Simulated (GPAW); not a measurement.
# TiAu (P4/nmm) in GPAW: further runs

The runs below take TiAu through relaxation of cell and atoms, with PBEsol, PBEsol+D3, PBEsol+D3(BJ), PBEsol+D3(BJ)+ATM, PBEsol+D4.

Everything below comes from runs of GPAW 26.7.0. Logs are shortened: lines on timing, memory, paths and dates and some standing lists are left out, and cuts for length are marked. The log counts tension as positive stress, the text compression.

### 1 Starting point

Symmetry: P4/nmm, No. 129, tetragonal system. Conventional cell: a = 3.322 Å, b = 3.322 Å, c = 6.103 Å, α = 90.00°, β = 90.00°, γ = 90.00°. Around Au (site symmetry 4mm) lie 6 Ti at 2.72 to 3.08 Å and 4 Au at 2.90 Å. Ti (site symmetry 4mm) has 6 Au at 2.72 to 3.08 Å and 4 Ti at 2.87 Å as nearest neighbours.

Measurements of this composition are mostly on another form, of space group No. 51.

### 2 Relaxation of cell and atoms, PBEsol

run.py

```python
from ase import Atoms
from ase.filters import FrechetCellFilter
from ase.io import write
from ase.optimize import BFGS
from gpaw import GPAW, PW, setup_paths

setup_paths.insert(0, '.')

atoms = Atoms(['Au', 'Au', 'Ti', 'Ti'],
              cell=[[3.32226218, 0.0, 0.0],
                    [0.0, 3.32226218, 0.0],
                    [0.0, 0.0, 6.10292196]],
              scaled_positions=[[0.5, 0.0, 0.63965515],
                                [0.0, 0.5, 0.36034485],
                                [0.5, 0.0, 0.13550115],
                                [0.0, 0.5, 0.86449885]],
              pbc=True)

calc = GPAW(mode=PW(600),
            xc='PBEsol',
            kpts={'size': (6, 6, 3), 'gamma': True},
            occupations={'name': 'fermi-dirac', 'width': 0.05},
            nbands=43,
            convergence={'density': 1e-05, 'forces': 0.0001},
            maxiter=150,
            txt='gpaw.txt')
atoms.calc = calc
opt = BFGS(FrechetCellFilter(atoms), trajectory='relax.traj', logfile='-')
done = opt.run(fmax=0.02, steps=60)
calc.write('gs.gpw')
write('result.traj', atoms)
print('Converged:', done)
print('Cell:', atoms.cell.cellpar().round(4))
print('Volume:', round(atoms.get_volume(), 4))
print(atoms.get_scaled_positions().round(5))
```

Potentials or basis: PAW data sets generated in the run's folder for this functional, pw.

Run with:

```bash
> gpaw-setup -f PBEsol Au Ti
> OMP_NUM_THREADS=1 python run.py
```

gpaw.txt:

```text
__  _  _
 | _ |_)|_||  |
 |__||  | ||/\| - 26.7.0

Input parameters:
  mode=PW(ecut=600.0),
  convergence={'density': 1e-05, 'forces': 0.0001},
  kpts=MonkhorstPack(size=(6, 6, 3), gamma=True),
  maxiter=150,
  nbands=43,
  occupations=Occupations(name='fermi-dirac', width=0.05),
  xc=XC(name='PBEsol')

Diagonalizing LCAO Hamiltonian
Converting LCAO to pw mode
   .-------.
  /|       |
 *Ti       |
 | |       |
 | |       |
 |Au Au    |
 | |       |
 | .-------.
 |/  Ti   /
 *-------*

Atoms  # Å, Bohr magnetons
|   | symbol |        x |        y |        z |    initial magnetic moments |
|---|--------|----------|----------|----------|-----------------------------|
| 0 |     Au | 1.661131 | 0.000000 | 3.903765 | ( 0.0000,  0.0000,  0.0000) |
| 1 |     Au | 0.000000 | 1.661131 | 2.199156 | ( 0.0000,  0.0000,  0.0000) |
| 2 |     Ti | 1.661131 | 0.000000 | 0.826953 | ( 0.0000,  0.0000,  0.0000) |
| 3 |     Ti | 0.000000 | 1.661131 | 5.275969 | ( 0.0000,  0.0000,  0.0000) |

Unit cell  # Å
| periodic |        x |        y |        z |  lengths |    angles |
|----------|----------|----------|----------|----------|-----------|
|      yes | 3.322262 | 0.000000 | 0.000000 | 3.322262 | 90.000000 |
|      yes | 0.000000 | 3.322262 | 0.000000 | 3.322262 | 90.000000 |
|      yes | 0.000000 | 0.000000 | 6.102922 | 6.102922 | 90.000000 |

Number of symmetries: 8
Symmetry operations  # r_c * U_cc + t_c -> r_c
|   | kind |            matrix            |
|---|------|------------------------------|
| 0 |  E   |  1, 0, 0,  0, 1, 0,  0, 0, 1 |
| 1 |  σ   |  1, 0, 0,  0,-1, 0,  0, 0, 1 |
| 2 |  C2  |  0, 1, 0,  1, 0, 0,  0, 0,-1 |
| 3 |  S4  |  0, 1, 0, -1, 0, 0,  0, 0,-1 |
| 4 |  S4  |  0,-1, 0,  1, 0, 0,  0, 0,-1 |
| 5 |  C2  |  0,-1, 0, -1, 0, 0,  0, 0,-1 |
| 6 |  σ   | -1, 0, 0,  0, 1, 0,  0, 0, 1 |
| 7 |  C2  | -1, 0, 0,  0,-1, 0,  0, 0, 1 |

BZ-sampling:
  Number of BZ points: 108
  Number of IBZ points: 20

  Monkhorst-Pack size: [6, 6, 3]
  Monkhorst-Pack shift: [0.08333333333333333, 0.08333333333333333, 0.0]

K-points  # in reciprocal-cell coordinates
|     |                                coordinates |     weight |
|-----|--------------------------------------------|------------|
|   0 | (  0.00000000,   0.00000000,   0.00000000) | 0.00925926 |
|   1 | (  0.00000000,   0.00000000,   0.33333333) | 0.01851852 |
|   2 | (  0.16666667,   0.00000000,   0.00000000) | 0.03703704 |
|   3 | (  0.16666667,   0.00000000,   0.33333333) | 0.07407407 |
|   4 | (  0.16666667,   0.16666667,   0.00000000) | 0.03703704 |
|   5 | (  0.16666667,   0.16666667,   0.33333333) | 0.07407407 |
|   6 | (  0.33333333,   0.00000000,   0.00000000) | 0.03703704 |
|   7 | (  0.33333333,   0.00000000,   0.33333333) | 0.07407407 |
|   8 | (  0.33333333,   0.16666667,   0.00000000) | 0.07407407 |
|   9 | (  0.33333333,   0.16666667,   0.33333333) | 0.14814815 |
| ... |                                            |            |
|  19 | (  0.50000000,   0.50000000,   0.33333333) | 0.01851852 |
[... 145 lines left out ...]
Fermi level: 9.574
Eigenvalues  # (at kpt = [0.000, 0.000, 0.000])
| band index |      eig [eV] | occ [0-2] |
|------------|---------------|-----------|
|          0 |       -47.288 |     2.000 |
|        ... |               |           |
|         14 |         4.636 |     2.000 |
|         15 |         4.704 |     2.000 |
|         16 |         5.332 |     2.000 |
|         17 |         5.580 |     2.000 |
|         18 |         5.580 |     2.000 |
|         19 |         5.845 |     2.000 |
[... 8 lines left out ...]
|         28 |        11.761 |     0.000 |
|         29 |        12.184 |     0.000 |
|        ... |               |           |
|         42 |        26.631 |     0.000 |

No gap
No difference between direct/indirect transitions

Stress tensor  # eV/Ang^3
|        x |        y |        z |
|----------|----------|----------|
| 0.017355 | 0.000000 | 0.000000 |
| 0.000000 | 0.017355 | 0.000000 |
| 0.000000 | 0.000000 | 0.021540 |

Forces  # eV/Ang
|        x |       y |        z |
|----------|---------|----------|
|  0.00000 | 0.00000 |  0.04104 |  # Au   0
| -0.00000 | 0.00000 | -0.04104 |  # Au   1
|  0.00000 | 0.00000 | -0.03683 |  # Ti   2
|  0.00000 | 0.00000 |  0.03683 |  # Ti   3

Interpolating wave functions to new cell
   .-------.
  /|       |
 *Ti       |
 | |       |
 | |       |
 |Au Au    |
 | |       |
 | .-------.
 |/  Ti   /
 *-------*

Atoms  # Å, Bohr magnetons
|   | symbol |         x |        y |        z |    initial magnetic moments |
|---|--------|-----------|----------|----------|-----------------------------|
| 0 |     Au |  1.659398 | 0.000000 | 3.899297 | ( 0.0000,  0.0000,  0.0000) |
| 1 |     Au | -0.000000 | 1.659398 | 2.195724 | ( 0.0000,  0.0000,  0.0000) |
| 2 |     Ti |  1.659398 | 0.000000 | 0.825357 | ( 0.0000,  0.0000,  0.0000) |
| 3 |     Ti |  0.000000 | 1.659398 | 5.269664 | ( 0.0000,  0.0000,  0.0000) |

Unit cell  # Å
| periodic |        x |        y |        z |  lengths |    angles |
|----------|----------|----------|----------|----------|-----------|
|      yes | 3.318796 | 0.000000 | 0.000000 | 3.318796 | 90.000000 |
|      yes | 0.000000 | 3.318796 | 0.000000 | 3.318796 | 90.000000 |
|      yes | 0.000000 | 0.000000 | 6.095021 | 6.095021 | 90.000000 |

Number of symmetries: 8
Symmetry operations  # r_c * U_cc + t_c -> r_c
|   | kind |            matrix            |
|---|------|------------------------------|
| 0 |  E   |  1, 0, 0,  0, 1, 0,  0, 0, 1 |
| 1 |  σ   |  1, 0, 0,  0,-1, 0,  0, 0, 1 |
| 2 |  C2  |  0, 1, 0,  1, 0, 0,  0, 0,-1 |
| 3 |  S4  |  0, 1, 0, -1, 0, 0,  0, 0,-1 |
| 4 |  S4  |  0,-1, 0,  1, 0, 0,  0, 0,-1 |
| 5 |  C2  |  0,-1, 0, -1, 0, 0,  0, 0,-1 |
| 6 |  σ   | -1, 0, 0,  0, 1, 0,  0, 0, 1 |
| 7 |  C2  | -1, 0, 0,  0,-1, 0,  0, 0, 1 |

BZ-sampling:
  Number of BZ points: 108
  Number of IBZ points: 20

  Monkhorst-Pack size: [6, 6, 3]
  Monkhorst-Pack shift: [0.08333333333333333, 0.08333333333333333, 0.0]

K-points  # in reciprocal-cell coordinates
|     |                                coordinates |     weight |
|-----|--------------------------------------------|------------|
|   0 | (  0.00000000,   0.00000000,   0.00000000) | 0.00925926 |
|   1 | (  0.00000000,   0.00000000,   0.33333333) | 0.01851852 |
|   2 | (  0.16666667,   0.00000000,   0.00000000) | 0.03703704 |
|   3 | (  0.16666667,   0.00000000,   0.33333333) | 0.07407407 |
|   4 | (  0.16666667,   0.16666667,   0.00000000) | 0.03703704 |
|   5 | (  0.16666667,   0.16666667,   0.33333333) | 0.07407407 |
|   6 | (  0.33333333,   0.00000000,   0.00000000) | 0.03703704 |
|   7 | (  0.33333333,   0.00000000,   0.33333333) | 0.07407407 |
|   8 | (  0.33333333,   0.16666667,   0.00000000) | 0.07407407 |
|   9 | (  0.33333333,   0.16666667,   0.33333333) | 0.14814815 |
| ... |                                            |            |
|  19 | (  0.50000000,   0.50000000,   0.33333333) | 0.01851852 |
[... 143 lines left out ...]
Fermi level: 9.620
Eigenvalues  # (at kpt = [0.000, 0.000, 0.000])
| band index |      eig [eV] | occ [0-2] |
|------------|---------------|-----------|
|          0 |       -47.233 |     2.000 |
|        ... |               |           |
|         14 |         4.669 |     2.000 |
|         15 |         4.740 |     2.000 |
|         16 |         5.368 |     2.000 |
|         17 |         5.618 |     2.000 |
|         18 |         5.618 |     2.000 |
|         19 |         5.884 |     2.000 |
[... 8 lines left out ...]
|         28 |        11.819 |     0.000 |
|         29 |        12.247 |     0.000 |
|        ... |               |           |
|         42 |        26.695 |     0.000 |

No gap
No difference between direct/indirect transitions

Stress tensor  # eV/Ang^3
|        x |        y |        z |
|----------|----------|----------|
| 0.014244 | 0.000000 | 0.000000 |
| 0.000000 | 0.014244 | 0.000000 |
| 0.000000 | 0.000000 | 0.018196 |

Forces  # eV/Ang
|        x |       y |        z |
|----------|---------|----------|
| -0.00000 | 0.00000 |  0.03127 |  # Au   0
|  0.00000 | 0.00000 | -0.03127 |  # Au   1
|  0.00000 | 0.00000 | -0.03823 |  # Ti   2
|  0.00000 | 0.00000 |  0.03823 |  # Ti   3

Interpolating wave functions to new cell

        Ti

           Au
        Au

           Ti

Atoms  # Å, Bohr magnetons
|   | symbol |         x |         y |        z |    initial magnetic moments |
|---|--------|-----------|-----------|----------|-----------------------------|
| 0 |     Au |  1.651076 |  0.000000 | 3.876946 | ( 0.0000,  0.0000,  0.0000) |
| 1 |     Au | -0.000000 |  1.651076 | 2.179061 | ( 0.0000,  0.0000,  0.0000) |
| 2 |     Ti |  1.651076 | -0.000000 | 0.816889 | ( 0.0000,  0.0000,  0.0000) |
| 3 |     Ti | -0.000000 |  1.651076 | 5.239118 | ( 0.0000,  0.0000,  0.0000) |

Unit cell  # Å
| periodic |         x |         y |         z |  lengths |    angles |
|----------|-----------|-----------|-----------|----------|-----------|
|      yes |  3.302152 |  0.000000 | -0.000000 | 3.302152 | 90.000000 |
|      yes |  0.000000 |  3.302152 | -0.000000 | 3.302152 | 90.000000 |
|      yes | -0.000000 | -0.000000 |  6.056007 | 6.056007 | 90.000000 |
[... 186 lines left out ...]
|        ... |               |           |
|         14 |         4.835 |     2.000 |
|         15 |         4.913 |     2.000 |
|         16 |         5.548 |     2.000 |
|         17 |         5.804 |     2.000 |
|         18 |         5.804 |     2.000 |
|         19 |         6.073 |     2.000 |
[... 8 lines left out ...]
|         28 |        12.100 |     0.000 |
|         29 |        12.556 |     0.000 |
|        ... |               |           |
|         42 |        27.003 |     0.000 |

No gap
No difference between direct/indirect transitions

Stress tensor  # eV/Ang^3
|         x |         y |        z |
|-----------|-----------|----------|
| -0.001503 |  0.000000 | 0.000000 |
|  0.000000 | -0.001503 | 0.000000 |
|  0.000000 |  0.000000 | 0.000981 |

Forces  # eV/Ang
|       x |       y |        z |
|---------|---------|----------|
| 0.00000 | 0.00000 | -0.01489 |  # Au   0
| 0.00000 | 0.00000 |  0.01489 |  # Au   1
| 0.00000 | 0.00000 | -0.03400 |  # Ti   2
| 0.00000 | 0.00000 |  0.03400 |  # Ti   3

Interpolating wave functions to new cell

        Ti

           Au
        Au

           Ti

Atoms  # Å, Bohr magnetons
|   | symbol |         x |        y |        z |    initial magnetic moments |
|---|--------|-----------|----------|----------|-----------------------------|
| 0 |     Au |  1.651360 | 0.000000 | 3.876903 | ( 0.0000,  0.0000,  0.0000) |
| 1 |     Au | -0.000000 | 1.651360 | 2.179425 | ( 0.0000,  0.0000,  0.0000) |
| 2 |     Ti |  1.651360 | 0.000000 | 0.816522 | ( 0.0000,  0.0000,  0.0000) |
| 3 |     Ti | -0.000000 | 1.651360 | 5.239806 | ( 0.0000,  0.0000,  0.0000) |

Unit cell  # Å
| periodic |         x |         y |         z |  lengths |    angles |
|----------|-----------|-----------|-----------|----------|-----------|
|      yes |  3.302719 | -0.000000 | -0.000000 | 3.302719 | 90.000000 |
|      yes |  0.000000 |  3.302719 |  0.000000 | 3.302719 | 90.000000 |
|      yes | -0.000000 |  0.000000 |  6.056328 | 6.056328 | 90.000000 |

Number of symmetries: 8
Symmetry operations  # r_c * U_cc + t_c -> r_c
|   | kind |            matrix            |
|---|------|------------------------------|
| 0 |  E   |  1, 0, 0,  0, 1, 0,  0, 0, 1 |
| 1 |  σ   |  1, 0, 0,  0,-1, 0,  0, 0, 1 |
| 2 |  C2  |  0, 1, 0,  1, 0, 0,  0, 0,-1 |
| 3 |  S4  |  0, 1, 0, -1, 0, 0,  0, 0,-1 |
| 4 |  S4  |  0,-1, 0,  1, 0, 0,  0, 0,-1 |
| 5 |  C2  |  0,-1, 0, -1, 0, 0,  0, 0,-1 |
| 6 |  σ   | -1, 0, 0,  0, 1, 0,  0, 0, 1 |
| 7 |  C2  | -1, 0, 0,  0,-1, 0,  0, 0, 1 |

BZ-sampling:
  Number of BZ points: 108
  Number of IBZ points: 20

  Monkhorst-Pack size: [6, 6, 3]
  Monkhorst-Pack shift: [0.08333333333333333, 0.08333333333333333, 0.0]
[... 652 lines left out ...]
|        ... |               |           |
|         14 |         4.829 |     2.000 |
|         15 |         4.908 |     2.000 |
|         16 |         5.547 |     2.000 |
|         17 |         5.797 |     2.000 |
|         18 |         5.797 |     2.000 |
|         19 |         6.075 |     2.000 |
[... 8 lines left out ...]
|         28 |        12.090 |     0.000 |
|         29 |        12.557 |     0.000 |
|        ... |               |           |
|         42 |        25.396 |     0.000 |

No gap
No difference between direct/indirect transitions

Stress tensor  # eV/Ang^3
|         x |         y |        z |
|-----------|-----------|----------|
| -0.000376 |  0.000000 | 0.000000 |
|  0.000000 | -0.000376 | 0.000000 |
|  0.000000 |  0.000000 | 0.001111 |

Forces  # eV/Ang
|       x |        y |        z |
|---------|----------|----------|
| 0.00000 |  0.00000 |  0.00265 |  # Au   0
| 0.00000 |  0.00000 | -0.00265 |  # Au   1
| 0.00000 | -0.00000 |  0.00985 |  # Ti   2
| 0.00000 |  0.00000 | -0.00985 |  # Ti   3

# Writing to gs.gpw (mode='')
```

It took 2.5 min on 1 thread of Arm Neoverse V2, shared host; peak memory 0.29 GiB.

What came out:

```yaml
Free_energy: -23.9139 eV
Relaxed_volume: 16.52 Å³/atom
Relaxed_cell: a = 3.304 Å, b = 3.304 Å, c = 6.053 Å, α = 90.00°, β = 90.00°, γ = 90.00°
Space_group_after_relaxing_to_0.05_Å: P4/nmm (No. 129)
Energy_gained_by_relaxing: 2.4 meV/atom
Ionic_steps: 6
Pressure_after_relaxing: 0.0 GPa
Largest_force_after_relaxing: 0.010 eV/Å
Band_gap_on_the_k_mesh: none (metal or under the smearing width)
```

Forces on the atoms (eV/Å):
```
Au   0.000  0.000  0.003
Au   0.000  0.000 -0.003
Ti   0.000  0.000  0.010
Ti   0.000  0.000 -0.010
```

Step by step:
```tsv
step	energy change (eV)	largest force (eV/Å)	pressure (GPa)	volume (Å³)
1	0.0000	0.0410	-3.00	67.36
2	-0.0033	0.0382	-2.49	67.13
3	-0.0092	0.0340	0.11	66.04
4	-0.0094	0.0254	0.04	66.06
5	-0.0095	0.0022	-0.04	66.08
6	-0.0095	0.0099	-0.02	66.07
```

Final structure:
```cif
data_structure
_symmetry_space_group_name_H-M 'P 1'
_symmetry_Int_Tables_number 1
_cell_length_a 3.3038
_cell_length_b 3.3038
_cell_length_c 6.0534
_cell_angle_alpha 90.000
_cell_angle_beta 90.000
_cell_angle_gamma 90.000
_cell_volume 66.07
loop_
_atom_site_label
_atom_site_type_symbol
_atom_site_fract_x
_atom_site_fract_y
_atom_site_fract_z
_atom_site_occupancy
Au1 Au 0.50000 0.00000 0.64001 1
Au2 Au 0.00000 0.50000 0.35999 1
Ti1 Ti 0.50000 0.00000 0.13451 1
Ti2 Ti 0.00000 0.50000 0.86549 1
```

Levels at points of the mesh, in eV from the Fermi level:
```
           k point  band 21  band 22  band 23  band 24  band 25  band 26
(0.00, 0.00, 0.00)    -2.18    -0.94     0.53     0.53     1.35     1.45
(0.50, 0.00, 0.00)    -0.91    -0.91     0.22     0.22     0.60     0.60
(0.50, 0.50, 0.00)    -1.30    -1.30    -0.22    -0.22     1.71     1.71
```

Caveat: with these Cu and Au data sets, volumes or pressures lay over 1.5 % or 2 GPa off other programs in two to four cells of ten; the real-space grid changes only in steps as the cell moves.

### 3 Relaxation of cell and atoms, PBEsol+D3

Changes to run.py since step 2:

```diff
@@ -1,2 +1,3 @@
 from ase import Atoms
+from ase.calculators.mixing import SumCalculator
 from ase.filters import FrechetCellFilter
@@ -4,2 +5,3 @@
 from ase.optimize import BFGS
+from dftd3.ase import DFTD3
 from gpaw import GPAW, PW, setup_paths
@@ -26,3 +28,3 @@
             txt='gpaw.txt')
-atoms.calc = calc
+atoms.calc = SumCalculator([calc, DFTD3(method='pbesol', damping='d3zero')])
 opt = BFGS(FrechetCellFilter(atoms), trajectory='relax.traj', logfile='-')
```

Potentials or basis: PAW data sets generated in the run's folder for this functional, pw.

Run with:

```bash
> gpaw-setup -f PBEsol Au Ti
> OMP_NUM_THREADS=1 python run.py
```

Run time: 2.6 min. Hardware: 1 thread of Arm Neoverse V2, shared host; peak memory 0.29 GiB.

Results (log left out):

| Item | Value |
| --- | --- |
| Free energy | -26.1152 eV |
| Relaxed volume | 16.00 Å³/atom |
| Relaxed cell | a = 3.268 Å, b = 3.268 Å, c = 5.994 Å, α = 90.00°, β = 90.00°, γ = 90.00° |
| Space group after relaxing (to 0.05 Å) | P4/nmm (No. 129) |
| Energy gained by relaxing | 18.6 meV/atom |
| Ionic steps | 6 |
| Pressure after relaxing | 0.0 GPa |
| Band gap on the k mesh | none (metal or under the smearing width) |
| Dispersion energy per atom | -0.561 eV |

Forces in eV/Å, atoms in the order of the input:
```
Au   0.000  0.000  0.002
Au   0.000  0.000 -0.002
Ti   0.000  0.000 -0.003
Ti   0.000  0.000  0.003
```

The path:
```
step  energy change (eV)  largest force (eV/Å)  pressure (GPa)  volume (Å³)
   1              0.0000                0.1029           -7.43        67.36
   2             -0.0230                0.1052           -6.33        66.80
   3             -0.0729                0.0876            0.63        63.79
   4             -0.0741                0.0672            0.02        64.01
   5             -0.0742                0.0443           -0.05        64.03
   6             -0.0742                0.0025           -0.03        64.01
```

Final structure:
```yaml
crystal:
  lattice:
    - [3.26796, 0.00000, 0.00000]
    - [0.00000, 3.26796, 0.00000]
    - [0.00000, 0.00000, 5.99405]
  atoms:
    - { symbol: Au, position: [0.50000, 0.00000, 0.64039] }
    - { symbol: Au, position: [0.00000, 0.50000, 0.35961] }
    - { symbol: Ti, position: [0.50000, 0.00000, 0.13297] }
    - { symbol: Ti, position: [0.00000, 0.50000, 0.86703] }
```

Levels at points of the mesh, in eV from the Fermi level:
| k point | band 19 | band 20 | band 21 | band 22 | band 23 | band 24 | band 25 | band 26 | band 27 | band 28 |
| --- | --- | --- | --- | --- | --- | --- | --- | --- | --- | --- |
| (0.00, 0.00, 0.00) | -4.11 | -3.82 | -2.20 | -1.03 | 0.56 | 0.56 | 1.38 | 1.54 | 2.30 | 2.37 |
| (0.50, 0.00, 0.00) | -2.82 | -2.82 | -0.95 | -0.95 | 0.25 | 0.25 | 0.61 | 0.61 | 1.76 | 1.76 |
| (0.50, 0.50, 0.00) | -2.15 | -2.15 | -1.35 | -1.35 | -0.21 | -0.21 | 1.80 | 1.80 | 2.08 | 2.08 |

Caveat: with these Cu and Au data sets, volumes or pressures lay over 1.5 % or 2 GPa off other programs in two to four cells of ten; the real-space grid changes only in steps as the cell moves; pairwise dispersion overbinds metals, which lowers pressure and volume. The run has no spin-orbit coupling, so splittings on Au are missing.

[end of part 1 of 2]
